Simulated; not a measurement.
**LiAg₃ (I4/mmm)**

Computed with an electronic-structure code, DFT r2SCAN, scalar-relativistic, plane waves, PAW.

Settings: cutoff 500 eV, Γ-centred mesh 14×14×14 on the computed 4-atom cell, Gaussian smearing of 0.10 eV; no spin polarisation.

The structure is relaxed at this level of theory with its symmetry kept. Whether it is the stable form of this composition wasn't checked.

Symmetry: I4/mmm, No. 139, tetragonal system. The conventional cell has a = 4.035 Å, b = 4.035 Å, c = 8.136 Å, α = 90.00°, β = 90.00°, γ = 90.00°. Li (site symmetry 4/mmm) has 12 Ag at 2.85 to 2.86 Å as nearest neighbours. Around Ag (site symmetry -4m2) lie 8 Ag at 2.85 to 2.86 Å and 4 Li at 2.86 Å. Ag (site symmetry 4/mmm) has 4 Li at 2.85 Å and 8 Ag at 2.86 Å as nearest neighbours.

| Item | Value |
| --- | --- |
| Volume per atom | 16.56 Å³ |
| Formation energy from the elements' standard states (uncorrected) | -0.115 eV/atom |
| Generalised Kohn–Sham band gap | none (metal) |
| Density of states at the Fermi level | 1.09 states/eV per cell |
| Bulk modulus | 76 GPa |
| Its pressure derivative | 5.6 |
| Bader charges (e) | Li (1 in the cell) 0.87, Ag (2 in the cell) -0.28, Ag (1 in the cell) -0.30 |

Cost: 6 runs of about 12 core-minutes in all, on Intel Xeon 6975P-C (Granite Rapids) (shared hosts).